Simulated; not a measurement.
A crystal relaxed with r2SCAN has space group P6_3/mmc (No. 194) and a = 3.998 Å, c = 16.040 Å.

```csv
atom,site,x,y,z
Cs,2c,0.3333,0.6667,0.2500
Lu,2a,0.0000,0.0000,0.5000
Xx,4f,0.3333,0.6667,0.9105
```

With r2SCAN the valence top lies at Γ and the conduction bottom at M, 2.51 eV higher; the smallest vertical gap, at M, is 3.28 eV. The HSE06 gap is indirect, 3.09 eV (Γ to M), below the direct gap of 3.88 eV at Γ. Meshes: r2SCAN 12×12×2, HSE06 6×6×2. r2SCAN's ε∞ is 4.9 along x and y, 4.4 along z.

Question: Which element is Xx?
A. S
B. Te
C. Se
D. O

Answer: A. Xx is S: CsLuS2 (P6_3/mmc) from a database of computed structures. Cs has 6 S at 3.46 Å; Lu has 6 S at 2.72 Å; S has 3 Lu at 2.72 Å and 3 Cs at 3.46 Å.

Spin-unpolarised throughout; all numbers are computed.

The runs are scalar-relativistic, without spin-orbit coupling.

The meshes of the hybrids are coarse, so their gaps aren't converged to the digits shown.

Cost: 7 timed runs behind this (inputs of 8 atoms) took 16 s to 5.2 min of wall time each (median 30 s), on 4 threads of Arm Neoverse V1. Of these: r2SCAN single point, 21 s; HSE06 single point, 5.2 min. This isn't a like-for-like benchmark. The hosts were shared with other jobs. The program was a development build.
